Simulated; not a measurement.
# A point defect in AlAs

Method: DFT PBE, scalar-relativistic, plane waves, PAW. (420 eV cutoff, 3×3×3 k-mesh, Gaussian smearing of 0.01 eV, collinear spin in charge 0 alone)

Host crystal, relaxed:

```
Al As
1.0
     4.04165    0.00000    0.00000
    -2.02083    3.50017    0.00000
     0.00000    0.00000    6.64117
Al As
2 2
Direct
  0.33333 0.66667 0.00070
  0.66667 0.33333 0.50070
  0.33333 0.66667 0.37530
  0.66667 0.33333 0.87530
```

Supercell of 16 atoms, rows in host cell vectors: 0 0 1; 2 0 0; 0 2 0. Atoms relax at the host's cell, keeping the symmetry that the supercell leaves at the site. The cell is small, so energies carry finite-size errors of tenths of an eV. The host's Kohn–Sham gap is 1.70 eV. Atoms are taken from and returned to the elements' standard states. Charged cells are corrected for image charges with the computed static dielectric tensor (mean 11.5) and aligned with the host's potential at far atoms (alignment terms reach 0.10 eV; the program doubts the alignment in some charges, where it is up to 0.10 eV). No band-filling term is added, and the Fermi level counts from the host's valence band top.

Starting moments were lost in some runs.

The defect is a foreign atom on an As site at (0.333, 0.667, 0.375) of the host cell.

```tsv
charge	E_f at the valence band top (eV)	over the neutral state (eV)	moment (μB)	largest move (Å)	atoms near the site
+1	-0.85	-1.36	0.00	0.09	4 Al at 2.57 Å
0	0.51	0.00	0.07	0.09	1 Al at 2.55 Å, 3 Al at 2.57 Å
-1	2.44	1.93	0.00	0.10	4 Al at 2.57 Å
```

Among the charges computed the stable one is +1 at the valence band top, changing to 0 at 1.36 eV. In charge -1 the extra carrier would gain by moving to a band edge of the host, so it isn't bound in the gap. In charge 0, -1 the cell has partly filled bands: a level of the defect may be part filled, the carrier may sit in the host's bands, or levels may cross between the k points, so transitions that involve it are doubtful. Fractional moments come from partly filled bands of the small cell.

(1) Which element is it? Judge by the nearest distance in charge 0 and covalent radii.
A. Cl
B. Se
C. F
D. Be
E. Sc

Answers

(1) B. The nearest neighbour is Al at 2.55 Å, and the summed covalent radii with Al are 2.17 Å for Be, 2.23 Å for Cl, 1.78 Å for F, 2.91 Å for Sc, 2.41 Å for Se, so Se fits best. Bonds can miss such sums by a tenth of an ångström or more.

This wurtzite form isn't the usual stable structure of the compound.

Cost: 7 of the runs behind this needed 1.9 to 24 s of wall time each (median 6.9 s), on 1 to 4 threads of AMD EPYC 9R45 (Zen 5), where recorded. Of these: PBE single point, 2 s on 4 threads; PBE relaxation (3 runs), 5.8 to 24 s each on 4 threads. Launch command of the longest: `dft run input.yaml --threads 4 --pin off --max-ram 8192MiB --backend cpu --events-out ev --progress --plain --runs-dir out`. Each time covers all that its run computed. Some machines were shared, and the program was a development build.
